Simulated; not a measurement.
Li₃Pb, one cell by several methods

```
Li Pb
1.0
     0.00000    3.34350    3.41037
     3.34350    0.00000    3.41037
     3.34350    3.34350    0.00000
Li Pb
3 1
Direct
  0.50000 0.50000 0.50000
  0.25000 0.25000 0.25000
  0.75000 0.75000 0.75000
  0.00000 0.00000 0.00000
```

Atom numbers follow the list: Li1, Li2, Li3, Pb4.

The geometry is COD entry 1523128, unchecked; take it as a test cell. The listed cell was then made from it by scaling, straining or moving an atom.

No spin–orbit coupling, which matters for the heavy atoms here.

All numbers are computed: DFT, PBEsol, PAW with the program's default frozen-core files, scalar-relativistic; DFT, PBEsol, all-electron LAPW, scalar-relativistic.

For PAW: a Γ-centred 11×11×11 k mesh, Fermi–Dirac smearing of 0.05 eV, cutoff 420 eV, no spin polarisation; the PAW files were made with PBE, and the program remakes their frozen cores for this functional. LAPW targets a basis error of 1 meV/atom. The runs share mesh, smearing and spin set-up. Plane-wave (PAW) pressures include the program's estimate of the Pulay term.

Stress and pressure are positive in compression.

PAW results:

| quantity | PAW |
| --- | --- |
| pressure (GPa) | -1.24 |
| stress xx (GPa) | -1.16 |
| stress zz (GPa) | -1.41 |

(1) What does LAPW (all electrons) give for the same quantities?

## Answers

(1) 
```csv
quantity,LAPW
pressure (GPa),-1.24
stress xx (GPa),-1.16
stress zz (GPa),-1.41
```

Cost: of two timed runs behind this (inputs of 4 atoms), the shorter took 17 s of wall time and the longer 41 s, on one thread of Arm Neoverse V1. Launch command: `dft run input.yaml --threads 1 --pin off --max-ram 4096MiB --backend cpu --events-out ev --progress --plain --runs-dir out`. The hosts were shared with other jobs. The program was a development build.
